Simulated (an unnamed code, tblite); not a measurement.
PdCl2: GFN2-xTB, run from Python

These are simulated results from tblite 0.8.0, not measurements. The cell began as a database structure and was relaxed with r2SCAN+rVV10 in plane waves (unnamed code). All runs are without spin polarisation.

The symmetry is P2_1/c (No. 14, monoclinic); a = 5.514 Å, b = 3.836 Å, c = 6.455 Å, β = 107.7° in the conventional setting, 21.68 Å³ an atom. Pd has 4 Cl at 2.31–2.32 Å; Cl has 2 Pd at 2.31–2.32 Å.

tblite solves periodic systems at the zone centre alone, so the script builds a cluster of 2×3×2 conventional cells (72 atoms), which folds in a coarse mesh of k points.

Input script:

```python
import json
from ase import Atoms
from ase.build import make_supercell
from ase.units import Bohr, GPa, Hartree
from tblite.interface import Calculator

atoms = Atoms(['Pd', 'Pd', 'Cl', 'Cl', 'Cl', 'Cl'],
              cell=[[5.51378405, 0.0, -0.02197276], [0.0, 3.83587203, 0.0], [-1.93348399, 0.0, 6.15821256]],
              scaled_positions=[[0.0, 0.0, 0.5], [0.0, 0.5, 0.0], [0.257552029, 0.242725934, 0.314431253], [0.742447971, 0.742725934, 0.185568747], [0.742447971, 0.757274066, 0.685568747], [0.257552029, 0.257274066, 0.814431253]],
              pbc=True)
cluster = make_supercell(atoms, [[2, 0, 0], [0, 3, 0], [0, 0, 2]])
calc = Calculator('GFN2-xTB', cluster.numbers, cluster.positions / Bohr, lattice=cluster.cell[:] / Bohr, periodic=cluster.pbc)
calc.set('temperature', 0.02 / Hartree)
calc.set('max-iter', 150)
res = calc.singlepoint()
levels = res.get('orbital-energies') * Hartree
nv = round(res.get('orbital-occupations').sum() / 2)
cells = len(cluster) // len(atoms)
out = {'energy_per_cell': res.get('energy') * Hartree / cells, 'homo': levels[nv - 1], 'lumo': levels[nv],
       'stress': (-res.get('virial') * Hartree / cluster.get_volume() / GPa).tolist(), 'charges': res.get('charges')[:len(atoms)].tolist(), 'electrons': 2 * nv / cells}
json.dump(out, open('results.json', 'w'))
for key, value in out.items():
    print(key, value)
```

Command: `python run.py`.

The log:

```
------------------------------------------------------------
  cycle        total energy    energy error   density error
------------------------------------------------------------
      1     -330.0490304821  -3.3027419E+02   4.6945586E-01
      2     -330.3092000035  -2.6016952E-01   4.2119157E-01
      3     -326.4436060278   3.8655940E+00   1.9503201E-01
      4     -331.4744020927  -5.0307961E+00   6.3983396E-02
      5     -331.2627166331   2.1168546E-01   6.4921401E-02
      6     -331.4776929312  -2.1497630E-01   1.5042089E-02
      7     -331.4801441740  -2.4512429E-03   1.8325852E-02
      8     -331.4804021418  -2.5796775E-04   4.8790279E-03
      9     -331.4804694350  -6.7293226E-05   1.9544875E-03
     10     -331.4804960381  -2.6603110E-05   1.2844073E-03
     11     -331.4805257843  -2.9746230E-05   4.4415318E-04
     12     -331.4805258592  -7.4869661E-08   4.4162891E-04
     13     -331.4805259696  -1.1037145E-07   2.8698720E-04
     14     -331.4805262901  -3.2046387E-07   8.0434481E-05
     15     -331.4805263625  -7.2439775E-08   4.4162593E-05
     16     -331.4805264114  -4.8886534E-08   4.1695060E-06
------------------------------------------------------------

energy_per_cell -751.670380311703
homo -12.194934046152602
lumo -10.639918128997035
stress [[-5.692962347149028, -1.340137496113652e-07, -2.8396838150503156], [-1.340137496007488e-07, -6.085384642556762, 1.6197060155607558e-06], [-2.8396838150503174, 1.6197060155350174e-06, -0.37463728934938906]]
charges [-0.1432072201483714, -0.1432031270784071, 0.07161379744816879, 0.07162445580254911, 0.07163341872857108, 0.07162272797289829]
electrons 48.0
```

The cycle table is in hartree for the whole cluster, and the lines after it are in eV (the energy for one cell). The printed stress is in GPa and positive in compression, and the pressure is its mean diagonal.

GFN2-xTB gives a gap of 1.56 eV. On the same cell, plane-wave PBE (unnamed code, 6×6×4 k points and the special points) gives a gap of 0.53 eV and r2SCAN a gap of 0.79 eV; on shared hosts these took about 14 and 37 core-seconds on the 6-atom cell. Semilocal gaps usually lie below measured ones. xTB was fitted to molecules, so gaps, charges and pressures of solids can be far off, and the gap also depends on the size of the cluster.

The same script was run on cells scaled at fixed shape and fractional coordinates:

```csv
volume (Å³/atom),energy (meV/atom),"pressure (GPa, positive in compression)",gap (eV)
19.08,2.9,5.33,2.06
20.38,-17.5,-0.06,1.79
21.68,0.0,-4.05,1.56
22.98,44.3,-6.79,1.35
24.28,107.7,-8.75,1.18
```

A Birch-Murnaghan fit puts the minimum at 20.36 Å³/atom, 6.1 % below the given cell, with a bulk modulus of 72.8 GPa at fixed shape.

xTB was fitted mostly to molecules, and a small cluster samples few k points, so gaps, pressures and kinks along a curve can be far from a solid's.

The runs are scalar-relativistic, without spin-orbit coupling.
